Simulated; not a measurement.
# BeF₂, a database entry at a rescaled volume

```
Be F
1.0
     2.42739    4.20437    0.00000
    -2.42739    4.20437    0.00000
     0.00000    0.00000    5.33036
Be F
3 6
Direct
  0.50000 0.50000 0.00000
  0.50000 0.00000 0.33333
  0.00000 0.50000 0.66667
  0.21100 0.21100 0.50000
  0.78900 0.42200 0.83333
  0.57800 0.21100 0.16667
  0.78900 0.78900 0.50000
  0.21100 0.57800 0.83333
  0.42200 0.78900 0.16667
```

Single point with PBE, no spin polarisation. Cutoff 420 eV, PAW datasets, 6×6×5 Γ-centred k mesh, fermi-dirac filling (width 0.1 eV).

Task: Which element gives electrons and which takes them?

Result: Bader charges in e: Be +1.77, F -0.89. In the mean Be gives up most and F takes most.

Task: Metal or insulator? Give the gap.

Result: The gap is 8.22 eV, indirect (the least direct gap found is 8.30 eV).

Task: What is the formation energy?

Result: -3.24 eV an atom against the elements' usual phases (free molecules for gases, crystals otherwise, with no correction for O₂ or N₂), so it is bound against them; other compounds may still compete. Relaxing would lower it.

Task: Where is the largest force?

Result: The largest is on F8 (and as large on other atoms): 0.23 eV/Å, components (-0.20, 0.11, 0.00). It makes 102° with the line to a nearest neighbour, Be1 at 1.54 Å.

Task: Which orbitals make up the band edges?

Result: Within 0.7 eV of the edges, the states project mainly on F p (100 %) below the gap and on Be s (71 %) and F s (17 %) above it.

Origin: a database entry at a rescaled volume.

Timing: the run behind this (9 atoms in its input) took 72 s (wall time) on one thread (processor not recorded). The program was a development build.
